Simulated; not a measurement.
Born–Oppenheimer molecular dynamics of a 24-atom GaNi cell at 13.42 Å³/atom, computed with an electronic-structure code: Langevin thermostat at 1430 K, 45 steps of 3.0 fs, friction 0.03 1/fs. The run is short and the cell small, so it isn't an equilibrium average.

```yaml
crystal:
  lattice:
    - [6.91548, 0.071705, 0.048968]
    - [0.071705, 6.873975, -0.079304]
    - [0.048968, -0.079304, 6.776448]
  atoms:
    - { symbol: Ga, position: [0.6977549219, 0.9671210087, 0.5753102418] }
    - { symbol: Ga, position: [0.0196079856, 0.0515216478, 0.8084642718] }
    - { symbol: Ga, position: [0.2544236487, 0.287622859, 0.5705752264] }
    - { symbol: Ga, position: [0.5513568276, 0.6194029291, 0.6641563283] }
    - { symbol: Ga, position: [0.1173352981, 0.9625096489, 0.4350161072] }
    - { symbol: Ga, position: [0.4649777423, 0.6778850292, 0.0511430687] }
    - { symbol: Ga, position: [0.8536149902, 0.8453810881, 0.1652786641] }
    - { symbol: Ga, position: [0.9104187567, 0.6833138143, 0.8514233623] }
    - { symbol: Ga, position: [0.6972025638, 0.3664395077, 0.0967849282] }
    - { symbol: Ga, position: [0.3079897286, 0.0035451947, 0.0590614902] }
    - { symbol: Ga, position: [0.9195941996, 0.2503678741, 0.4064660323] }
    - { symbol: Ga, position: [0.0766659966, 0.2902578893, 0.0989835605] }
    - { symbol: Ni, position: [0.0007274138, 0.4012110869, 0.7516207601] }
    - { symbol: Ni, position: [0.3748148942, 0.9976833333, 0.710592951] }
    - { symbol: Ni, position: [0.379255496, 0.3679980817, 0.8904809774] }
    - { symbol: Ni, position: [0.1337226987, 0.5830907686, 0.4816687652] }
    - { symbol: Ni, position: [0.6721374922, 0.0089299539, 0.9395481498] }
    - { symbol: Ni, position: [0.211534737, 0.6973297829, 0.8356905033] }
    - { symbol: Ni, position: [0.5622047035, 0.180918613, 0.3059281937] }
    - { symbol: Ni, position: [0.4366190587, 0.4593139292, 0.3481964835] }
    - { symbol: Ni, position: [0.4444728668, 0.7874255019, 0.4051959502] }
    - { symbol: Ni, position: [0.8004217756, 0.5974879305, 0.4395958313] }
    - { symbol: Ni, position: [0.7042199801, 0.2874450958, 0.7236376226] }
    - { symbol: Ni, position: [0.1056500447, 0.6410384127, 0.1635420413] }
  symmetry: { detect: false }
basis:
  ecutwfc: 420
  xc_grid: 1
kpoints:
  mp_grid: { grid: [1, 1, 1], shift: [0.25, 0.25, 0.25] }
hamiltonian:
  xc: pbe
scf:
  occupations: { method: fermi_dirac, width: 0.1232 }
  lower_state_search: "off"
  convergence: { dr2_threshold: 1.0e-05 }
output:
  forces: true
  stress: true
md:
  timestep: 3.0
  n_steps: 45
  ensemble: nvt_langevin
  friction: 0.03
  temperature: 1430.0
  initial_velocities: maxwell_boltzmann
  seed: 51913
```

```bash
dft run input.yaml --threads 2 --pin off --max-ram 5120MiB --backend cpu --events-out ev --progress --plain --runs-dir out
```

Method: DFT PBE, scalar-relativistic, plane waves, PAW.

5 frames, positions in Å (not wrapped into the cell) and forces in eV/Å:

```xyz
24
Lattice="6.915 0.072 0.049 0.072 6.874 -0.079 0.049 -0.079 6.776" Properties=species:S:1:pos:R:3:forces:R:3 pbc="T T T" time_fs=0.0 temperature_K=1370 free_energy_over_first_frame_eV=0.000
Ga    4.923    6.652    3.856   -0.150   -0.280   -0.620
Ga    0.179    0.291    5.475   -0.370   -0.240   -0.040
Ga    1.808    1.950    3.856    2.390   -0.520   -0.070
Ga    3.890    4.245    4.478   -1.020   -0.930    1.210
Ga    0.902    6.590    2.877    1.590   -2.430   -0.330
Ga    3.267    4.689    0.316    0.800   -0.010    1.050
Ga    5.972    5.859    1.095   -1.790    0.740    2.010
Ga    6.387    4.695    5.760   -3.730    1.410   -0.540
Ga    4.853    2.561    0.661    0.770    0.820   -1.720
Ga    2.133    0.042    0.415    0.940    0.160    0.690
Ga    6.397    1.755    2.780   -2.160    1.250    0.920
Ga    0.556    1.993    0.651    0.870    1.230   -0.700
Ni    0.071    2.698    5.062    0.900   -1.410    0.610
Ni    2.698    6.829    4.755   -0.200    0.290   -0.220
Ni    2.693    2.486    6.024    0.130   -0.310    0.620
Ni    0.990    3.980    3.224    0.380    0.770    0.910
Ni    4.695    0.035    6.399   -0.300   -0.370    0.020
Ni    1.554    4.742    5.618    2.860    0.590   -1.490
Ni    3.916    1.260    2.086    0.040   -4.610    1.230
Ni    3.069    3.161    2.344   -0.540    2.050   -0.810
Ni    3.150    5.412    2.705   -0.530    1.930   -1.160
Ni    5.600    4.130    2.971   -0.240    0.160   -0.360
Ni    4.926    1.969    4.915   -1.570   -0.050   -0.460
Ni    0.785    4.401    1.063    0.940   -0.220   -0.750
24
Lattice="6.915 0.072 0.049 0.072 6.874 -0.079 0.049 -0.079 6.776" Properties=species:S:1:pos:R:3:forces:R:3 pbc="T T T" time_fs=33.0 temperature_K=1747 free_energy_over_first_frame_eV=-1.503
Ga    4.944    6.467    3.739    0.630   -0.090    1.230
Ga    0.123    0.267    5.490    0.130    0.310   -0.770
Ga    1.837    1.992    3.781    2.610   -1.170    0.420
Ga    3.976    4.061    4.570   -1.010   -0.120   -0.220
Ga    0.996    6.427    3.010    0.840   -1.140   -0.520
Ga    3.339    4.837    0.444    0.450   -0.280   -0.360
Ga    6.040    5.884    1.226   -0.520    0.390    2.970
Ga    6.232    4.825    5.891    0.130   -0.680   -1.410
Ga    4.874    2.447    0.735   -0.090    0.390   -1.020
Ga    2.173    0.199    0.462    2.010   -1.030    0.590
Ga    6.441    1.917    2.873   -1.200   -0.090    0.100
Ga    0.598    1.855    0.629   -0.350    2.360    0.320
Ni    0.154    2.755    5.178   -0.260   -0.370    1.280
Ni    2.610    6.971    4.801    1.180    0.450   -0.490
Ni    2.675    2.593    6.008    0.300   -0.260    0.760
Ni    0.892    3.882    3.270    0.160    1.920   -0.260
Ni    4.933    0.035    6.554   -1.740    0.490   -1.180
Ni    1.797    4.878    5.474   -0.750   -0.380   -0.270
Ni    3.951    1.102    2.355   -0.610   -0.850    0.010
Ni    2.947    3.198    2.134    0.270    0.630   -0.680
Ni    3.221    5.558    2.653   -1.180   -0.310    0.110
Ni    5.500    4.133    2.838   -0.440    0.080   -0.280
Ni    4.962    1.814    4.691   -1.150    0.030    0.760
Ni    0.846    4.324    1.013    0.600   -0.280   -1.060
24
Lattice="6.915 0.072 0.049 0.072 6.874 -0.079 0.049 -0.079 6.776" Properties=species:S:1:pos:R:3:forces:R:3 pbc="T T T" time_fs=66.0 temperature_K=1546 free_energy_over_first_frame_eV=-0.611
Ga    5.100    6.330    3.751    0.270   -1.090    2.100
Ga    0.227    0.197    5.380    0.440    0.320    0.200
Ga    1.915    1.907    3.877   -0.070    1.960   -1.340
Ga    3.830    3.792    4.627    1.150    1.010   -1.910
Ga    1.168    6.163    3.058    0.300    2.140   -0.330
Ga    3.546    4.972    0.563   -0.360   -0.620   -1.090
Ga    6.140    5.994    1.596   -0.360    1.130   -0.490
Ga    6.062    5.001    6.029    1.310   -3.060   -1.130
Ga    4.891    2.569    0.772   -0.160   -0.520   -0.450
Ga    2.482    0.366    0.599    1.250   -0.790   -0.030
Ga    6.389    2.182    2.989    0.110   -1.010   -0.310
Ga    0.713    1.832    0.699   -0.900    1.650    0.970
Ni    0.070    2.569    5.388    0.070    1.600    0.080
Ni    2.700    7.126    4.863    1.620   -2.340    0.780
Ni    2.684    2.648    6.035   -0.510   -1.190    2.260
Ni    0.888    4.057    3.326   -0.240   -2.110    0.230
Ni    5.052    0.033    6.600   -1.570    1.270    0.550
Ni    1.834    4.805    5.466   -0.770    0.770    0.010
Ni    3.838    0.868    2.564   -0.220    2.310   -1.070
Ni    2.848    3.243    2.136    0.300   -0.230   -0.690
Ni    3.259    5.592    2.742   -0.540   -1.880    0.590
Ni    5.349    4.151    2.813   -0.600   -0.040   -0.110
Ni    5.042    1.471    4.700   -1.340    1.780    1.170
Ni    0.816    4.448    0.847    0.820   -1.050    0.000
24
Lattice="6.915 0.072 0.049 0.072 6.874 -0.079 0.049 -0.079 6.776" Properties=species:S:1:pos:R:3:forces:R:3 pbc="T T T" time_fs=102.0 temperature_K=1609 free_energy_over_first_frame_eV=-1.233
Ga    5.278    6.145    4.000   -1.350    0.520   -0.170
Ga    0.414    0.183    5.245   -1.090    0.480    1.760
Ga    1.813    1.922    3.991    1.450   -0.320    0.060
Ga    3.738    3.723    4.527    0.110   -0.050   -0.230
Ga    1.317    6.115    3.062   -0.570    1.640   -0.350
Ga    3.647    4.937    0.547   -0.860    0.140   -0.430
Ga    6.358    6.131    1.666   -1.310    0.940   -0.620
Ga    5.919    4.967    6.045    1.890   -2.410   -0.080
Ga    4.956    2.536    0.591    0.240   -0.110    0.120
Ga    2.787    0.537    0.657   -0.300   -1.070   -0.410
Ga    6.183    2.043    3.020    0.320   -0.750   -0.240
Ga    0.882    1.909    0.845   -1.910    0.880    1.200
Ni    0.014    2.658    5.557    0.130    0.370   -0.220
Ni    2.791    6.781    5.069    1.200    1.070   -0.910
Ni    2.694    2.657    6.455    0.730    0.380   -1.200
Ni    0.895    3.936    3.372   -1.450   -0.810   -0.460
Ni    5.014    0.091    6.668    0.120    0.080    0.400
Ni    1.744    4.748    5.433   -0.200   -0.110   -0.130
Ni    3.864    0.778    2.576    0.840    1.240    1.120
Ni    2.777    3.326    2.152    0.400   -1.660   -0.680
Ni    3.272    5.452    2.818    1.980   -0.640    0.690
Ni    5.306    4.081    2.749    0.100    0.500   -0.590
Ni    4.860    1.522    4.817   -0.830    0.800    0.470
Ni    0.875    4.510    0.723    0.340   -1.110    0.890
24
Lattice="6.915 0.072 0.049 0.072 6.874 -0.079 0.049 -0.079 6.776" Properties=species:S:1:pos:R:3:forces:R:3 pbc="T T T" time_fs=135.0 temperature_K=1502 free_energy_over_first_frame_eV=-1.641
Ga    5.187    6.220    4.069    1.070    0.090    1.490
Ga    0.571    0.257    5.243   -3.520   -1.390    2.840
Ga    1.822    1.736    4.100    2.300    2.240   -1.270
Ga    3.675    3.734    4.440    0.030   -0.760    0.660
Ga    1.334    6.030    3.036   -0.120    0.070   -0.790
Ga    3.605    4.947    0.567   -0.870    0.220   -0.050
Ga    6.283    6.295    1.554    0.440    0.280    1.330
Ga    5.958    4.631    6.179    0.150    1.740   -0.930
Ga    5.032    2.580    0.540   -0.030   -0.890    0.750
Ga    2.754    0.550    0.647   -0.570   -0.750    0.620
Ga    6.117    1.971    3.102   -0.240    0.300    0.250
Ga    0.965    2.130    1.115   -1.430    0.070    0.300
Ni   -0.029    2.626    5.646    1.290   -1.090   -0.610
Ni    2.800    6.686    5.084    1.910    0.230   -0.520
Ni    2.841    2.642    6.509   -0.330    0.420   -1.470
Ni    0.848    3.751    3.261   -0.760   -0.610    0.530
Ni    4.967    0.087    6.834    0.030   -0.590   -1.620
Ni    1.608    4.704    5.640    0.450    0.220   -1.940
Ni    4.015    0.805    2.660   -0.190    0.970   -0.310
Ni    2.835    3.194    2.130    0.890   -0.530    0.180
Ni    3.462    5.419    3.001   -1.200   -0.300   -1.030
Ni    5.275    4.090    2.451    0.910    0.110   -0.370
Ni    4.743    1.593    4.995   -0.510    0.370    0.050
Ni    0.812    4.486    0.854    0.290   -0.430    1.910
```

Over the second half the temperature averages 1489 K and the pressure (kinetic part included, positive in compression) 9.6 GPa. Mean square displacements at the end: Ga 0.27 Å², Ni 0.19 Å² (from the start of this run, the atoms' common shift taken off).

One k point is coarse for so small a cell, so forces and above all the pressure are rough.

The run took 3.5 min on 2 threads of Arm Neoverse V2, on a shared host, peak memory 0.71 GiB.